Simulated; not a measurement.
**BiBr₃: levels and charges under dearer methods**

A database entry relaxed whole under r2SCAN at zero pressure (P2_1/c, No. 14):

```
Bi Br
1.0
     7.07641    0.00000    0.25250
     0.00000   12.56565    0.00000
    -2.67220    0.00000    6.77836
Bi Br
4 12
Cartesian
  5.7417 8.3776 3.6400
  -0.0014 2.0948 0.0017
  -1.3375 4.1881 3.3909
  4.4056 10.4709 7.0291
  1.1731 12.5715 1.6025
  4.5672 6.2887 2.0391
  3.2311 -0.0058 5.4283
  -0.1630 6.2770 4.9917
  1.0682 8.4844 1.8010
  4.6721 2.2016 1.8406
  3.3360 4.0812 5.2298
  -0.2679 10.3640 5.1902
  4.6753 10.3653 1.8504
  1.0650 4.0825 1.7913
  -0.2711 2.2004 5.1805
  3.3392 8.4832 5.2396
```

Its volume is 38.20 Å³ an atom, +15.7 % against the entry's 33.01, a cell as deposited in COD (1980).

Single points on this cell with plane-wave PAW DFT (r2SCAN 500 eV, hybrids 420 eV; fermi-dirac occupations of width 0.020 eV; no moments): r2SCAN on a 4×4×4 Γ-centred mesh; r2SCAN with spin-orbit coupling on a 2×2×2 Γ-centred mesh; HSE06 on a 2×2×2 Γ-centred mesh; PBE0 on a 2×2×2 Γ-centred mesh.

Q: What does each level give for gap and charges?

A: The runs give:

```
                          level               gap (eV), or kind  pressure (GPa)  Bader charge of Bi (e)  Bader charge of Br (e)
                         r2SCAN                            3.18             0.0                   +1.52                   -0.51
r2SCAN with spin-orbit coupling                            2.27             0.2                   +1.45                   -0.48
                          HSE06  its mesh misses the band edges             0.0                   +1.56                   -0.52
                           PBE0  its mesh misses the band edges            -0.1                   +1.57                   -0.52
```

Under r2SCAN the gap is 3.18 eV, over mesh and band path. Spin-orbit coupling moves the r2SCAN gap by -0.91 eV. The charge on Bi goes from +1.52 to +1.56 e under HSE06.

Caveats: the relaxation kept the start's symmetry; hybrid pressures are good to a few tenths of a GPa; no dispersion correction, so weakly bound layers or chains stand too far apart and gaps read wide; pressure is positive in compression.

Cost: 5 timed runs behind this (inputs of 16 atoms) needed 2.4 to 12 min of wall time each (median 7.5 min), on 6 threads of Intel Xeon Platinum 8259CL (Skylake/Cascade Lake). Launch command: `dft run input.yaml --threads 6 --pin off --max-ram 14336MiB --backend cpu --events-out ev --progress --plain --runs-dir out`. The hosts were shared, so the times are rough. The program was a development build.
